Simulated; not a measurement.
Write the native input for the program that does the following.

```yaml
Task: density of states
Functional: r2SCAN0
Potentials_or_basis: built-in PAW
Cutoff: "500 eV (not typed: the program's choice for these potentials)"
k_mesh: 4 × 4 × 4
Occupations: gaussian, width 0.05 eV
Spin: no spin polarisation
```

The system is InAs.

```
In As
1.0
     0.00000    3.01800    3.01800
     3.01800    0.00000    3.01800
     3.01800    3.01800    0.00000
In As
1 1
Direct
  0.00643 0.99527 0.99591
  0.75925 0.74706 0.74719
```

The cell isn't the ideal one: atoms moved at random, drawn with an rms of 0.05 Å.

These files were run (other wordings do the same):

input.yaml

```yaml
crystal:
  lattice:
    - [0.0, 3.018, 3.018]
    - [3.018, 0.0, 3.018]
    - [3.018, 3.018, 0.0]
  atoms:
    - { symbol: In, position: [0.006425, -0.004728, -0.004095] }
    - { symbol: As, position: [0.759253, 0.747064, 0.747187] }
hamiltonian:
  xc: r2scan0
  pseudopotentials: { kind: paw }
kpoints:
  mp_grid: { grid: [4, 4, 4] }
scf:
  occupations: { method: gaussian, width: 0.05 }
  n_extra_bands: 6
output:
  forces: true
  stress: true
  eigenvalues: true
  dos: { projected: false, de: 0.05 }
  write_density: true
  write_potential: true
  elf: true
  volumetric_format: npy
```

Potentials or basis: built-in PAW.

Command:

```sh
$ dft run input.yaml --threads 2 --pin off --max-ram 5632MiB --backend cpu --events-out ev --progress --plain --runs-dir out
```

It gave:

```yaml
Pressure: 1.2 GPa
Largest_force: 0.180 eV/Å
Band_gap_on_the_k_mesh: 1.46 eV, direct
```

Caveat: the k mesh is coarse (spacing up to 0.45 Å⁻¹), so the values aren't converged, least of all with exact exchange; spin-orbit coupling is left out, which moves the levels of the heavy elements; the PAW data sets come from PBE, with cores solved anew for the run's functional, which leaves a small shift of forces and pressure; the thresholds are loose for stress.

Run time: 68 s on 2 threads of Intel(R) Xeon(R) Platinum 8259CL CPU @ 2.50GHz (Skylake/Cascade Lake), on a shared host, peak memory 1.6 GiB.
